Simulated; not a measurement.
## Gd on an Al site in Al2O3, calculated

Computed with a plane-wave PAW code (scalar-relativistic, PAW set soft_2): PBE, collinear spin, 420 eV cutoff, k-mesh 2×2×2 shifted by half a step.

The relaxed host crystal (Kohn–Sham gap 5.85 eV):

```yaml
crystal:
  lattice:
    - [2.40430, 1.38812, 4.37491]
    - [-2.40430, 1.38812, 4.37491]
    - [0.00000, -2.77625, 4.37491]
  atoms:
    - { symbol: Al, position: [0.14787, 0.14787, 0.14787] }
    - { symbol: Al, position: [0.35213, 0.35213, 0.35213] }
    - { symbol: Al, position: [0.64787, 0.64787, 0.64787] }
    - { symbol: Al, position: [0.85213, 0.85213, 0.85213] }
    - { symbol: O, position: [0.94384, 0.55616, 0.25000] }
    - { symbol: O, position: [0.44384, 0.75000, 0.05616] }
    - { symbol: O, position: [0.55616, 0.25000, 0.94384] }
    - { symbol: O, position: [0.25000, 0.94384, 0.55616] }
    - { symbol: O, position: [0.75000, 0.05616, 0.44384] }
    - { symbol: O, position: [0.05616, 0.44384, 0.75000] }
```

Supercell of 40 atoms, rows of the matrix [[-1,1,1],[1,-1,1],[1,1,-1]] times the cell vectors; Gd on an Al site at (0.148, 0.148, 0.148) in fractions of the cell above. Atoms are relaxed at the host's cell.

Distances from the Gd atom (Å), by shell of the perfect crystal:

```
shell  perfect crystal  relaxed, charge 0
  3 O             1.87               2.08
  3 O             1.99               2.36
 1 Al             2.68               3.01
 3 Al             2.82               2.98
```

```csv
charge,moment of the cell (μB),moment on Gd (μB),4f electrons on Gd,gap of the cell on the mesh (eV),carriers
0,7.00,6.67,7.2,4.18,none in the bands
```

On this mesh the host's own supercell has a gap of 6.95 eV.

Formation energy of the neutral defect: 1.75 eV, taking atoms from and to the elements' standard states (no corrections for gases), so it belongs to those chemical potentials alone.

Relaxed cell at charge 0:

```
Al2O3 Gd_Al charge 0
1.0
    -4.8086   -2.7762    4.3749
     4.8086   -2.7762    4.3749
     0.0000    5.5525    4.3749
Gd Al O
1 15 24
Direct
  0.1179 0.1179 0.1179
  0.6467 0.6438 0.1489
  0.6438 0.1489 0.6467
  0.1489 0.6467 0.6438
  0.3475 0.3475 0.3475
  0.8455 0.8453 0.3606
  0.8453 0.3606 0.8455
  0.3606 0.8455 0.8453
  0.6497 0.6497 0.6497
  0.1546 0.1470 0.6405
  0.1470 0.6405 0.1546
  0.6405 0.1546 0.1470
  0.8530 0.8530 0.8530
  0.3564 0.3570 0.8450
  0.3570 0.8450 0.3564
  0.8450 0.3564 0.3570
  0.4057 0.5999 0.7493
  0.9123 0.0993 0.7600
  0.8967 0.5951 0.2517
  0.4113 0.0910 0.2595
  0.4073 0.2571 0.5870
  0.9033 0.7462 0.6038
  0.8635 0.2842 0.0947
  0.4060 0.7580 0.0978
  0.5999 0.7493 0.4057
  0.0910 0.2595 0.4113
  0.0993 0.7600 0.9123
  0.5951 0.2517 0.8967
  0.7493 0.4057 0.5999
  0.2517 0.8967 0.5951
  0.2595 0.4113 0.0910
  0.7600 0.9123 0.0993
  0.2571 0.5870 0.4073
  0.7580 0.0978 0.4060
  0.7462 0.6038 0.9033
  0.2842 0.0947 0.8635
  0.5870 0.4073 0.2571
  0.0947 0.8635 0.2842
  0.0978 0.4060 0.7580
  0.6038 0.9033 0.7462
```

Caveats: Gd without a U keeps its half-filled shell, but its 4f levels lie too near the Fermi level; open f or d shells may hold a state above the lowest; semilocal functionals make gaps too small, which shifts levels too; small supercell, so energies and levels can be off by tenths of an eV; the atoms kept the symmetry of the start, so a distorted state could lie lower.

Time and hardware: 4 of the runs behind this (inputs of 10 to 40 atoms) took 1.3 to 47 s of wall time each, on 8 threads of Arm Neoverse V1. For example: PBE single point (40 atoms), 1.3 s; PBE cell relaxation (10 atoms), 3.4 s; PBE relaxation (40 atoms), 47 s. Launch command: `dft run input.yaml --threads 8 --pin off --max-ram 16384MiB --backend cpu --events-out ev --progress --plain --runs-dir out`. The times give a sense of scale, and aren't a controlled comparison. The machines were shared, and the program was a development build.
